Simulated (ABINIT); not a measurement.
# MgO (Fm-3m) in ABINIT: settings compared

The runs below take MgO through band structure, equation of state, with revPBE, RPBE+D3(BJ), rPW86PBE, revPBE+D4, PBE.

Program: ABINIT 10.8.3 (patched build). These are calculated values, not measurements. Logs are shortened: lines on timing, memory, paths and dates and some standing lists are left out, and cuts for length are marked. The log counts tension as positive stress, the text compression.

**Measured values to compare with.**

“Electronic structure of alkaline earth and post-transition metal oxides”, 2009, arxiv:0908.1581 quotes, for a bulk crystal of MgO: band gap 7.83 eV.

The results are compared with them further down.

## Step 1: Starting point

The structure is cubic, space group Fm-3m (No. 225). Conventional cell: a = 4.194 Å, b = 4.194 Å, c = 4.194 Å, α = 90.00°, β = 90.00°, γ = 90.00°. Mg (site symmetry m-3m) is surrounded by 6 O at 2.10 Å. O (site symmetry m-3m) is surrounded by 6 Mg at 2.10 Å.

The cell is a database's computed one.

## Step 2: Band structure, revPBE

Input file run.abi:

```
# Datasets: ground state, then fixed potential
ndtset 2

# Pseudopotentials
pp_dirpath "./"
pseudos "Mg.GGA_PBE-JTH.xml, O.GGA_PBE-JTH.xml"

# Structure
acell 3*1.0
rprim
     0.0000000000     3.9627583152     3.9627583152
     3.9627583152     0.0000000000     3.9627583152
     3.9627583152     3.9627583152     0.0000000000
ntypat 2
znucl 12 8
natom 2
typat 1 2
xred
     0.0000000000     0.0000000000     0.0000000000
     0.5000000000     0.5000000000     0.5000000000

# Plane-wave basis
ecut 625.861884 eV
pawecutdg 45.0

# Exchange and correlation
ixc 14

# Bands and occupations
occopt 3
tsmear 0.00183747

# SCF cycle
nstep 100

# Output
iomode 3
prtwf 0
prteig 0
prtebands 0
enunit 1
prtden1 1
prtvha1 1
prtvclmb1 1
prtpot1 1

# Dataset 1
kptopt1 1
ngkpt1 11 11 11
nshiftk1 1
shiftk1 0.0 0.0 0.0
nband1 12
tolvrs1 1.0e-9

# Dataset 2: bands along G-X-W-K-G-L-U-W-L-K
iscf2 -2
getden2 1
nband2 16
nbdbuf2 2
tolwfr2 1.0e-12
kptopt2 -9
ndivsm2 8
prteig2 1
prtvol2 -3
kptbounds2
     0.0000000000     0.0000000000     0.0000000000
     0.5000000000     0.0000000000     0.5000000000
     0.5000000000     0.2500000000     0.7500000000
     0.3750000000     0.3750000000     0.7500000000
     0.0000000000     0.0000000000     0.0000000000
     0.5000000000     0.5000000000     0.5000000000
     0.6250000000     0.2500000000     0.6250000000
     0.5000000000     0.2500000000     0.7500000000
     0.5000000000     0.5000000000     0.5000000000
     0.3750000000     0.3750000000     0.7500000000
```

Potentials or basis: JTH PAW PBE v2.0.

Command:

```
$ abinit run.abi > log 2>&1
```

run.abo:

```text
.Version 10.8.3 of ABINIT
 DATASET    1 : space group Fm -3 m (#225); Bravais cF (face-center cubic)
================================================================================
 Values of the parameters that define the memory need for DATASET  1.
     intxc =       0    ionmov =       0      iscf =      17    lmnmax =       8
     lnmax =       4     mgfft =      27  mpssoang =       2    mqgrid =    3001
     natom =       2  nloc_mem =       2    nspden =       1   nspinor =       1
    nsppol =       1      nsym =      48    n1xccc =       1    ntypat =       2
    occopt =       3   xclevel =       2
       mpw =         670          nfft =       19683          nkpt =          56
 PAW method is used; the additional fine FFT grid is defined by:
   mgfftf=        36    nfftf =     46656
================================================================================
================================================================================

 DATASET    2 : space group Fm -3 m (#225); Bravais cF (face-center cubic)
================================================================================
 Values of the parameters that define the memory need for DATASET  2.
     intxc =       0    ionmov =       0      iscf =      -2    lmnmax =       8
     lnmax =       4     mgfft =      27  mpssoang =       2    mqgrid =    3001
     natom =       2  nloc_mem =       2    nspden =       1   nspinor =       1
    nsppol =       1      nsym =      48    n1xccc =       1    ntypat =       2
    occopt =       3   xclevel =       2
       mpw =         670          nfft =       19683          nkpt =         139
 PAW method is used; the additional fine FFT grid is defined by:
   mgfftf=        36    nfftf =     46656
================================================================================
================================================================================

--------------------------------------------------------------------------------
------------- Echo of variables that govern the present computation ------------
--------------------------------------------------------------------------------
 -outvars: echo values of preprocessed input variables --------
            acell      1.0000000000E+00  1.0000000000E+00  1.0000000000E+00 Bohr
              amu      2.43050000E+01  1.59994000E+01
             ecut      2.30000000E+01 Hartree
           enunit           1
           getden1          0
           getden2          1
             iscf1         17
             iscf2         -2
              ixc          14
           jdtset        1    2
           kptopt1          1
           kptopt2         -9
[... 1156 lines left out ...]
    2        1.41465          4.61028969

================================================================================

 ----iterations are completed or convergence reached----

 Mean square residual over all n,k,spin=   37.445E-14; max=  99.940E-14
 reduced coordinates (array xred) for    2 atoms
       0.000000000000      0.000000000000      0.000000000000
       0.500000000000      0.500000000000      0.500000000000

 cartesian coordinates (angstrom) at end:
    1      0.00000000000000     0.00000000000000     0.00000000000000
    2      2.09700139129758     2.09700139129758     2.09700139129758
 length scales=  1.000000000000  1.000000000000  1.000000000000 bohr
              =  0.529177210544  0.529177210544  0.529177210544 angstroms
 Eigenvalues (   eV  ) for nkpt= 139  k points:
 kpt#   1, nband= 16, wtk=  1.00000, kpt=  0.0000  0.0000  0.0000 (reduced coord)
 -66.60585  -33.18716  -33.18716  -33.18716  -11.63801    5.73310    5.73310    5.73310
  10.67976   21.67620   21.67620   21.67620   25.59391   27.36979   27.36979   30.70202
 kpt#   2, nband= 16, wtk=  1.00000, kpt=  0.0217  0.0000  0.0217 (reduced coord)
 -66.60580  -33.18757  -33.18730  -33.18730  -11.63096    5.69293    5.72545    5.72545
  10.72507   21.55621   21.69420   21.69420   25.74602   27.24641   27.38445   30.72361
 kpt#   3, nband= 16, wtk=  1.00000, kpt=  0.0435  0.0000  0.0435 (reduced coord)
 -66.60562  -33.18878  -33.18771  -33.18771  -11.60991    5.57725    5.70276    5.70276
  10.85630   21.24101   21.74769   21.74769   26.15759   26.91653   27.42840   30.78941
 kpt#   4, nband= 16, wtk=  1.00000, kpt=  0.0652  0.0000  0.0652 (reduced coord)
 -66.60534  -33.19076  -33.18839  -33.18839  -11.57523    5.39828    5.66574    5.66574
  11.06137   20.81301   21.83521   21.83521   26.45461   26.74620   27.50156   30.89698
 kpt#   5, nband= 16, wtk=  1.00000, kpt=  0.0870  0.0000  0.0870 (reduced coord)
 -66.60497  -33.19346  -33.18933  -33.18933  -11.52754    5.17139    5.61547    5.61547
  11.32506   20.33378   21.95439   21.95439   25.91742   27.45025   27.60374   31.04948
 kpt#   6, nband= 16, wtk=  1.00000, kpt=  0.1087  0.0000  0.1087 (reduced coord)
 -66.60451  -33.19681  -33.19050  -33.19050  -11.46765    4.91174    5.55342    5.55342
[... 386 lines left out ...]
 -66.59476  -33.25676  -33.22841  -33.20522  -10.12739    2.00901    3.29389    4.73505
  15.90980   18.07928   18.92493   23.71324   25.00132   29.54103   32.98303   34.53930
 kpt# 136, nband= 16, wtk=  1.00000, kpt=  0.4018  0.4018  0.6964 (reduced coord)
 -66.59452  -33.25346  -33.23278  -33.20653  -10.10506    2.15245    3.10133    4.69057
  16.02752   18.06605   18.68278   23.87894   24.73304   29.85839   33.43906   34.34351
 kpt# 137, nband= 16, wtk=  1.00000, kpt=  0.3929  0.3929  0.7143 (reduced coord)
 -66.59432  -33.25064  -33.23635  -33.20777  -10.08674    2.26435    2.96578    4.64972
  16.06549   18.06151   18.50231   24.02391   24.53218   30.22744   33.62380   34.34124
 kpt# 138, nband= 16, wtk=  1.00000, kpt=  0.3839  0.3839  0.7321 (reduced coord)
 -66.59416  -33.24928  -33.23806  -33.20891  -10.07383    2.29835    2.93542    4.61363
  16.03947   17.99005   18.43673   24.14573   24.40277   30.63991   33.51876   34.47110
 kpt# 139, nband= 16, wtk=  1.00000, kpt=  0.3750  0.3750  0.7500 (reduced coord)
 -66.59407  -33.25019  -33.23702  -33.20991  -10.06770    2.24435    3.02155    4.58337
  15.97417   17.83004   18.48049   24.24392   24.34293   31.07694   33.33131   34.14513

== END DATASET(S) ==============================================================
================================================================================

 -outvars: echo values of variables after computation  --------
            acell      1.0000000000E+00  1.0000000000E+00  1.0000000000E+00 Bohr
           etotal1    -7.9786180396E+01
            fcart1    -0.0000000000E+00 -0.0000000000E+00 -0.0000000000E+00
                      -0.0000000000E+00 -0.0000000000E+00 -0.0000000000E+00
            rprim      0.0000000000E+00  3.9627583152E+00  3.9627583152E+00
                       3.9627583152E+00  0.0000000000E+00  3.9627583152E+00
                       3.9627583152E+00  3.9627583152E+00  0.0000000000E+00
           strten1    -3.5844416206E-04 -3.5844416206E-04 -3.5844416206E-04
                       0.0000000000E+00  0.0000000000E+00  0.0000000000E+00
           xangst      0.0000000000E+00  0.0000000000E+00  0.0000000000E+00
                       2.0970013913E+00  2.0970013913E+00  2.0970013913E+00
             xred      0.0000000000E+00  0.0000000000E+00  0.0000000000E+00
                       5.0000000000E-01  5.0000000000E-01  5.0000000000E-01
 Calculation completed.
```

Wall time 34 s (1 thread of Arm Neoverse V2, shared host); peak memory 0.12 GiB.

Results:

```yaml
Free_energy: -2171.0926 eV
Pressure: 10.5 GPa
Band_gap_on_the_k_mesh: 4.95 eV, direct
Band_gap_along_the_path: 4.95 eV, direct
Valence_electrons_inside_the_program's_atomic_spheres: Mg 8.30; O 4.61
```

Levels at the corners of the path, in eV from the valence-band top:
```
point  band 4  band 5  band 6  band 7  band 8  band 9  band 10  band 11  band 12  band 13
    Γ  -38.92  -17.37    0.00    0.00    0.00    4.95    15.94    15.94    15.94    19.86
    X  -38.95  -15.83   -4.07   -1.35   -1.35    9.20    10.29    13.35    19.39    19.39
    W  -38.95  -15.76   -2.95   -2.95   -1.78   11.82    11.82    12.52    15.85    22.30
    K  -38.94  -15.80   -3.49   -2.71   -1.15   10.24    12.10    12.75    18.51    18.61
    Γ  -38.92  -17.37    0.00    0.00    0.00    4.95    15.94    15.94    15.94    19.86
    L  -38.93  -16.04   -4.63   -0.67   -0.67    8.07    12.88    16.60    16.60    21.34
    U  -38.94  -15.80   -3.49   -2.71   -1.15   10.24    12.10    12.75    18.51    18.61
    W  -38.95  -15.76   -2.95   -2.95   -1.78   11.82    11.82    12.52    15.85    22.30
    L  -38.93  -16.04   -4.63   -0.67   -0.67    8.07    12.88    16.60    16.60    21.34
    K  -38.94  -15.80   -3.49   -2.71   -1.15   10.24    12.10    12.75    18.51    18.61
```

Caveat: the PAW data sets were made with another functional, which shifts forces and pressure a little.

## Step 3: Equation of state, RPBE+D3(BJ)

Input file run.py:

```python
import json, os
import numpy as np
from ase.eos import EquationOfState
from ase.units import GPa
from ase.calculators.mixing import SumCalculator
from dftd3.ase import DFTD3
from ase.calculators.abinit import Abinit, AbinitProfile
from ase import Atoms

atoms = Atoms(['Mg', 'O'],
              cell=[[0.0, 2.0970013927, 2.0970013927], [2.0970013927, 0.0, 2.0970013927], [2.0970013927, 2.0970013927, 0.0]],
              scaled_positions=[[0.0, 0.0, 0.0], [0.5, 0.5, 0.5]],
              pbc=True)

profile = AbinitProfile(command='abinit', pp_paths=[os.path.abspath('pseudos')])
params = dict(
    pps='pawxml', xc='PBE',
    ecut=625.8619,
    pawecutdg=1224.5124,
    kptopt=1,
    ngkpt=[11, 11, 11],
    nshiftk=1,
    shiftk=[0.0, 0.0, 0.0],
    ixc=15,
    nband=12,
    occopt=3,
    tsmear=0.05,
    nstep=100,
    tolvrs=1e-09,
    prtwf=0,
    prtden=0,
)

cell0 = atoms.cell.copy()
volumes, energies = [], []
for i, x in enumerate([0.94, 0.96, 0.98, 1.0, 1.02, 1.04, 1.06]):
    atoms.set_cell(cell0 * x ** (1 / 3), scale_atoms=True)
    atoms.calc = SumCalculator([Abinit(profile=profile, directory=f'v{i}', **params), DFTD3(method='rpbe', damping='d3bj')])
    volumes.append(atoms.get_volume() / len(atoms))
    dft, disp = atoms.calc.mixer.calcs
    energies.append((dft.get_property('free_energy', atoms) + disp.get_property('energy', atoms)) / len(atoms))
    print(f'{x:5.2f} {volumes[-1]:10.5f} A^3/atom {energies[-1]:14.6f} eV/atom', flush=True)
    json.dump(dict(volumes=volumes, energies=energies), open('results.json', 'w'))
v0, e0, b0 = EquationOfState(volumes, energies, eos='murnaghan').fit()
print(f'V0 {v0:.4f} A^3/atom  E0 {e0:.6f} eV/atom  B0 {b0 / GPa:.2f} GPa')
```

Potentials or basis: JTH PAW PBE v2.0.

Command:

```
$ python run.py
```

Run time: 1.7 min. Hardware: 1 thread of Arm Neoverse V2, shared host; peak memory 0.11 GiB.

It converged, with:

```yaml
Equilibrium_volume: "8.46 Å³/atom (rough: see the caveat)"
Bulk_modulus: 203 GPa (rough)
```

Energy against volume, from the lowest point:
```tsv
volume (Å³/atom)	energy (meV/atom)
8.668	0.00
8.853	7.71
9.037	19.52
9.221	34.86
9.406	53.60
9.590	75.21
9.775	99.47
```

Caveat: pressures at fixed basis lie under the slope of the energies; the minimum lies near or beyond the end of the volumes run; the log and the count of SCF iterations are those of the last ABINIT call alone; the PAW data sets were made with another functional, which shifts forces and pressure a little.

## Step 4: Band structure, rPW86PBE

run.abi: that of step 2 with these lines changed.

```diff
@@ -8,7 +8,7 @@
 # Structure
-acell 3*1.0
+acell 5.6041865537 5.6041865537 5.6041865537
 rprim
-     0.0000000000     3.9627583152     3.9627583152
-     3.9627583152     0.0000000000     3.9627583152
-     3.9627583152     3.9627583152     0.0000000000
+     0.0000000000     0.7071067812     0.7071067812
+     0.7071067812     0.0000000000     0.7071067812
+     0.7071067812     0.7071067812     0.0000000000
 ntypat 2
@@ -22,3 +22,3 @@
 # Plane-wave basis
-ecut 625.861884 eV
+ecut 23.0
 pawecutdg 45.0
@@ -26,3 +26,3 @@
 # Exchange and correlation
-ixc 14
+ixc -144130
 
@@ -42,5 +42,2 @@
 prtden1 1
-prtvha1 1
-prtvclmb1 1
-prtpot1 1
 
@@ -61,5 +58,4 @@
 kptopt2 -9
-ndivsm2 8
+ndivsm2 6
 prteig2 1
-prtvol2 -3
 kptbounds2
```

Command:

```
$ abinit run.abi > log 2>&1
```

Wall time 34 s (1 thread of Arm Neoverse V2, shared host); peak memory 0.11 GiB.

It converged, with:

| Item | Value |
| --- | --- |
| Free energy | -2178.5012 eV |
| Pressure | 10.1 GPa |
| Band gap on the k mesh | 4.96 eV, direct |
| Band gap along the path | 4.96 eV, direct |
| Valence electrons inside the program's atomic spheres | Mg 8.30; O 4.62 |

Levels at the corners of the path, in eV from the valence-band top:
| point | band 4 | band 5 | band 6 | band 7 | band 8 | band 9 | band 10 | band 11 | band 12 | band 13 |
| --- | --- | --- | --- | --- | --- | --- | --- | --- | --- | --- |
| Γ | -39.21 | -17.27 | 0.00 | 0.00 | 0.00 | 4.96 | 16.02 | 16.02 | 16.02 | 20.18 |
| X | -39.24 | -15.73 | -4.03 | -1.34 | -1.34 | 9.38 | 10.11 | 13.36 | 19.26 | 19.26 |
| W | -39.24 | -15.66 | -2.92 | -2.92 | -1.77 | 11.91 | 11.91 | 12.31 | 15.77 | 22.25 |
| K | -39.23 | -15.69 | -3.45 | -2.70 | -1.14 | 10.34 | 11.93 | 12.79 | 18.38 | 18.56 |
| Γ | -39.21 | -17.27 | 0.00 | 0.00 | 0.00 | 4.96 | 16.02 | 16.02 | 16.02 | 20.18 |
| L | -39.22 | -15.94 | -4.61 | -0.65 | -0.65 | 8.15 | 12.84 | 16.52 | 16.52 | 21.24 |
| U | -39.23 | -15.69 | -3.45 | -2.70 | -1.14 | 10.34 | 11.93 | 12.79 | 18.38 | 18.56 |
| W | -39.24 | -15.66 | -2.92 | -2.92 | -1.77 | 11.91 | 11.91 | 12.31 | 15.77 | 22.25 |
| L | -39.22 | -15.94 | -4.61 | -0.65 | -0.65 | 8.15 | 12.84 | 16.52 | 16.52 | 21.24 |
| K | -39.23 | -15.69 | -3.45 | -2.70 | -1.14 | 10.34 | 11.93 | 12.79 | 18.38 | 18.56 |

Caveat: the PAW data sets were made with another functional, which shifts forces and pressure a little.

## Step 5: Equation of state, revPBE+D4

run.py: that of step 3 with these lines changed.

```diff
@@ -5,3 +5,3 @@
 from ase.calculators.mixing import SumCalculator
-from dftd3.ase import DFTD3
+from dftd4.ase import DFTD4
 from ase.calculators.abinit import Abinit, AbinitProfile
@@ -23,3 +23,3 @@
     shiftk=[0.0, 0.0, 0.0],
-    ixc=15,
+    ixc=14,
     nband=12,
@@ -37,3 +37,3 @@
     atoms.set_cell(cell0 * x ** (1 / 3), scale_atoms=True)
-    atoms.calc = SumCalculator([Abinit(profile=profile, directory=f'v{i}', **params), DFTD3(method='rpbe', damping='d3bj')])
+    atoms.calc = SumCalculator([Abinit(profile=profile, directory=f'v{i}', **params), DFTD4(method='revpbe')])
     volumes.append(atoms.get_volume() / len(atoms))
```

Command:

```
$ python run.py
```

Run time: 1.9 min. Hardware: 1 thread of Arm Neoverse V2, shared host; peak memory 0.11 GiB.

Results (log left out):

* Equilibrium volume: 9.42 Å³/atom
* Bulk modulus: 150 GPa
* Pressure derivative of the bulk modulus: 4.7 (rough: it moves with the points fitted)

Energy against volume, from the lowest point:
| volume (Å³/atom) | energy (meV/atom) |
| --- | --- |
| 8.668 | 33.45 |
| 8.853 | 18.18 |
| 9.037 | 8.19 |
| 9.221 | 2.16 |
| 9.406 | 0.00 |
| 9.590 | 1.23 |
| 9.775 | 5.73 |

Caveat: pressures at fixed basis lie under the slope of the energies; the log and the count of SCF iterations are those of the last ABINIT call alone; the PAW data sets were made with another functional, which shifts forces and pressure a little.

## Step 6: Equation of state, PBE

Input file run.abi:

```
# Datasets: one volume each
ndtset 7
getwfk -1
scalecart1 3*0.9795861087
scalecart2 3*0.9864848297
scalecart3 3*0.9932883884
scalecart4 3*1.0000000000
scalecart5 3*1.0066227096
scalecart6 3*1.0131594038
scalecart7 3*1.0196128224

# Pseudopotentials
pp_dirpath "./"
pseudos "Mg.GGA_PBE-JTH.xml, O.GGA_PBE-JTH.xml"

# Structure
acell 5.6041865537 5.6041865537 5.6041865537
rprim
     0.0000000000     0.7071067812     0.7071067812
     0.7071067812     0.0000000000     0.7071067812
     0.7071067812     0.7071067812     0.0000000000
ntypat 2
znucl 12 8
natom 2
typat 1 2
xred
     0.0000000000     0.0000000000     0.0000000000
     0.5000000000     0.5000000000     0.5000000000

# Plane-wave basis
ecut 18.0
pawecutdg 36.0

# k points
kptopt 1
ngkpt 11 11 11
nshiftk 1
shiftk 0.0 0.0 0.0

# Exchange and correlation
ixc 11

# Bands and occupations
nband 12
occopt 3
tsmear 0.00183747

# SCF cycle
nstep 100
tolvrs 1.0e-9

# Output
iomode 3
prtwf 1
prtden 0
prteig 0
prtebands 0
```

Potentials or basis: JTH PAW PBE v2.0.

Command:

```
$ abinit run.abi > log 2>&1
```

Wall time 59 s (1 thread of Arm Neoverse V2, shared host); peak memory 0.12 GiB.

The run converged. Its results:

| Quantity | Value |
| --- | --- |
| Equilibrium volume | 9.65 Å³/atom |
| Bulk modulus | 148 GPa |
| Pressure derivative of the bulk modulus | 4.1 (rough: it moves with the points fitted) |

Energy against volume, from the lowest point:
```
volume (Å³/atom)  energy (meV/atom)
           8.668              54.59
           8.853              34.48
           9.037              19.65
           9.221               9.31
           9.406               2.52
           9.590               0.00
           9.775               0.61
```

Caveat: the cutoff is too short for stress, so the log's stress isn't used; pressures at fixed basis lie under the slope of the energies.

## Step 7: The runs side by side

```csv
task,level,cutoff (eV),fine-grid cutoff,dispersion computed by,gap on the mesh (eV),pressure (GPa),V0 of scaled cells (Å³/atom),B0 (GPa)
band structure,revPBE,626,1224.51 eV,-,4.95,10.5,-,-
equation of state,RPBE+D3(BJ),626,1224.51 eV,simple-dftd3 1.7.0,-,-,-,-
band structure,rPW86PBE,626,1224.51 eV,-,4.96,10.1,-,-
equation of state,revPBE+D4,626,1224.51 eV,dftd4 4.3.1,-,-,9.42,150
equation of state,PBE,490,979.61 eV,-,-,-,9.65,148
```

Alike in all rows: potentials or basis JTH PAW PBE v2.0; no spin polarisation; cell as given; k mesh 11 × 11 × 11; smearing fermi-dirac 0.05 eV.

Caveats: the PAW data sets were made with another functional, which shifts forces and pressure a little (some runs); pressures at fixed basis lie under the slope of the energies (some runs); the minimum lies near or beyond the end of the volumes run (some runs).

Absolute energies hang on the potentials; compare differences alone.

## Step 8: Comparison with measurements

Step 2. Measured gap of MgO: 7.83 eV (quoted in “Electronic structure of alkaline earth and post-transition metal oxides”, 2009, arxiv:0908.1581). This calculation gives 4.95 eV (-2.88 eV). The value is that of revPBE, without temperature or zero-point motion. Semilocal functionals fall short of measured gaps as a rule. The cell is a database's relaxed one, not the measured one, which moves gaps too.

Step 4. Measured gap of MgO: 7.83 eV (quoted in “Electronic structure of alkaline earth and post-transition metal oxides”, 2009, arxiv:0908.1581). This calculation gives 4.96 eV (-2.87 eV). The value is that of rPW86PBE, without temperature or zero-point motion. The cell is a database's relaxed one, not the measured one, which moves gaps too.
